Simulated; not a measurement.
NbB2: the effect of functional

Crystal: NbB2.

```
CELL_PARAMETERS angstrom
3.12661 0.00000 0.00000
-1.56330 2.70772 0.00000
0.00000 0.00000 3.34950
ATOMIC_POSITIONS crystal
Nb 0.00000 0.00000 0.00000
B 0.66667 0.33333 0.50000
B 0.33333 0.66667 0.50000
```

The cell isn't the ideal one: volume scaled by 1.04.

Alike in all runs:

| Quantity | Value |
| --- | --- |
| Program | unnamed code |
| Task | single point |
| Potentials or basis | all-electron LAPW, scalar-relativistic |
| Basis error allowed | 0.002 eV/atom |
| k mesh | 10 × 10 × 8 |
| Occupations | fermi-dirac, width 0.05 eV |
| Spin | no spin polarisation |

Question: One run gave: pressure -10.6 GPa. Which functional did it use?
A. r2SCAN
B. LDA
C. PBEsol

Answer: C.

| functional | cutoff | pressure (GPa) |
| --- | --- | --- |
| LDA | 267 eV (chosen from the basis error) | -15.7 |
| PBEsol | 264 eV (chosen from the basis error) | -10.6 |
| r2SCAN | 263 eV (chosen from the basis error) | -6.7 |

Cost: 3 timed runs behind this (inputs of 3 atoms) took 5.4 to 6.8 s of wall time each, on 2 threads of Arm Neoverse V1 or Arm Neoverse V2. The hosts were shared, so the times are rough. The program was a development build.
